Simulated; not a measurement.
**SrO2: the gap against volume**

SrO2, I4/mmm, a = 3.538 Å, c = 6.672 Å. The structure is a COD entry; whether it is the stable form wasn't checked. The program: r2SCAN, PAW, 500 eV, Γ-centred 10×10×10 mesh on 3 atoms, Gaussian smearing 0.02 eV; no spin polarisation. Shape and atoms are relaxed at each volume; x = ln(V/V0) with V0 = 13.923 Å³/atom. The gap is read at the mesh points alone.

| x | gap y (eV) |
| --- | --- |
| -0.0619 | ? |
| -0.0305 | 3.452 |
| 0.0000 | 3.481 |
| 0.0296 | 3.516 |
| 0.0583 | 3.553 |

**Question.** Fit a straight line to the other rows, give the volume deformation potential of the gap and its pressure coefficient, and predict the missing gap. B0 = 84.4 GPa.

**Answer.** Means x = 0.01435, y = 3.5005; Σ(Δx)² = 0.004382, ΣΔxΔy = 0.004999; the slope is their ratio. y = 3.4841 + 1.1409 x. The slope is the deformation potential a = dE_g/d ln V = 1.14 eV, and dE_g/dP = −a/B0 = -13.5 meV/GPa. With a term in x² added, the coefficient of x becomes 1.061, 7 % less, which shows how far this figure hangs on the form. At x = -0.0619 the fit asked for gives 3.413 eV. The run gave 3.421 eV, so the fit is 0.008 eV too low, 6.1 % of the span of the series, against an rms of 0.003 eV on the fitted rows. The row lies outside the fitted range. With a term in x² added, a fit to the same known rows predicts 3.427 eV, a smaller miss on the other side.

Semilocal functionals give gaps under the measured ones; changes of the gap mostly carry over better.

Wall-clock times with 3 atoms in the input, where recorded: r2SCAN fixed-volume relaxation (4 runs), 39 to 41 s each; r2SCAN cell relaxation, 49 s. They ran on one thread (processor not recorded). Launch command: `dft run input.yaml --threads 1 --pin off --max-ram 2560MiB --backend cpu --events-out ev --progress --plain --runs-dir out`. Each time covers all that its run computed. The program was a development build.
